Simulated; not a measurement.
Set up this calculation, as the native input.

```
Task                : density of states
Functional          : PBEsol
Potentials or basis : all-electron LAPW, scalar-relativistic
Cutoff              : 265 eV (chosen from the basis error)
Basis error allowed : 0.002 eV/atom
k mesh              : 8 × 8 × 5
Occupations         : fermi-dirac, width 0.05 eV
Spin                : no spin polarisation
Hubbard terms       : Pd d U = 4 eV
```

The system is Te2Pd (Merenskyite).

```
Te Pd
1.0
     4.03650    0.00000    0.00000
    -2.01825    3.49571    0.00000
     0.00000    0.00000    5.12620
Te Pd
2 1
Direct
  0.66667 0.33333 0.75000
  0.33333 0.66667 0.25000
  0.00000 0.00000 0.00000
```

The input as run:

input.yaml

```yaml
crystal:
  lattice:
    - [4.0365, 0.0, 0.0]
    - [-2.01825, 3.4957115424, 0.0]
    - [0.0, 0.0, 5.1262]
  atoms:
    - { symbol: Te, position: [0.6666666667, 0.3333333333, 0.75] }
    - { symbol: Te, position: [0.3333333333, 0.6666666667, 0.25] }
    - { symbol: Pd, position: [0.0, 0.0, 0.0] }
kpoints:
  mp_grid: { grid: [8, 8, 5] }
scf:
  occupations: { method: fermi_dirac, width: 0.05 }
hamiltonian:
  xc: pbesol
  pseudopotentials: { kind: all_electron, lapw: { basis_error: 0.002 } }
  hubbard:
    sites: [{ species: Pd, l: d, u_eff: 4 }]
    double_counting: fll
    projectors: ortho-atomic
output:
  forces: true
  stress: true
  eigenvalues: true
  dos: { projected: false, de: 0.1, e_range: [-20, 6] }
  hubbard: {}
```

Potentials or basis: all-electron LAPW, scalar-relativistic.

Run with:

```console
$ dft run input.yaml --threads 2 --pin off --max-ram 8192MiB --backend cpu --events-out ev --progress --plain --runs-dir out
```

Results of the run:

The pressure is 2.4 GPa and the largest force is 0.773 eV/Å. The band gap on the k mesh is none (metal or under the smearing width).

Caveat: U is the effective U less J, on atomic orbitals that reach past the spheres; the cell's inner coordinates are idealised or old, which leaves forces on the atoms; U without spin polarisation on a metal has little footing; the U is typed as a test and isn't derived for this compound.

Wall time 63 s on 2 threads of Intel(R) Xeon(R) Processor @ 2.50GHz (Skylake/Cascade Lake), with other jobs on the host, peak memory 0.54 GiB.
